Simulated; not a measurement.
All numbers below come from an electronic-structure code, DFT PBE, scalar-relativistic, plane waves, PAW. All cells share a 420 eV cutoff and Γ-centred k meshes spaced at most about 0.3 Å⁻¹ (about 0.25 or finer for metals, 2π included). No spin polarisation.

Each guess is relaxed in cell and atoms at zero pressure, on a coarse mesh first where it starts far from rest and then on a converged one. The steps can't lower the symmetry of the start, but it can rise. Energies are static (0 K, no zero-point motion).

This guess for PtI₄ isn't its lowest structure:

```
CELL_PARAMETERS angstrom
6.24031 0.00000 0.00000
0.00000 6.24031 0.00000
0.00000 0.00000 6.24031
ATOMIC_POSITIONS crystal
Pt 0.00000 0.00000 0.00000
I 0.24378 0.75622 0.75622
I 0.75622 0.24378 0.75622
I 0.75622 0.75622 0.24378
I 0.24378 0.24378 0.24378
```

Q: What does it relax into?

A: P-43m at 48.6 Å³/atom → P-43m at 37.6 Å³/atom. Conventional cell: a = 5.727 Å. Pt is surrounded by 4 I at 2.59 Å; I is surrounded by 1 Pt at 2.59 Å.

Space group P-43m (No. 215). a = 5.727 Å, b = 5.727 Å, c = 5.727 Å, α = 90.00°, β = 90.00°, γ = 90.00°
| atom | site | symmetry | x | y | z |
| --- | --- | --- | --- | --- | --- |
| Pt | 1a | -43m | 0.0000 | 0.0000 | 0.0000 |
| I | 4e | .3m | 0.2616 | 0.7384 | 0.7384 |

Q: Compare it with the lowest PtI₄ structure at this level.

A: It lies 0.32 eV/atom above the lowest of the 5 forms computed, a structure that the Crystallography Open Database (COD) lists. Space group Pbca (No. 61), orthorhombic, a = 6.989 Å, b = 14.271 Å, c = 16.195 Å. Pt has 6 I at 2.67–2.85 Å; I on its first site is surrounded by 1 Pt at 2.67 Å and 1 Pt at 2.85 Å; around I on its second site lies 1 Pt at 2.69 Å; I on its third site is surrounded by 2 Pt at 2.68–2.71 Å; 1 more site not described. That form has 40.4 Å³/atom and a gap of 0.85 eV on its mesh; the guess's end has none. Counting I atoms around Pt (those within 1.25 times the shortest such distance or 1.15 times the sum of covalent radii), the guess's end has Pt 4 and the lowest form has Pt 6.

No dispersion correction is applied, so the spacing and binding between layers, chains or molecules are poorly described (Pbca, P-43m), and this can change margins and order among such cells. These runs have no spin–orbit coupling, which can matter for I and Pt. Kohn–Sham gaps at this level usually fall short of measured ones. The missing spin–orbit coupling can work the other way here. Some types were kept out of the candidates beforehand, so the set may lack a known form.
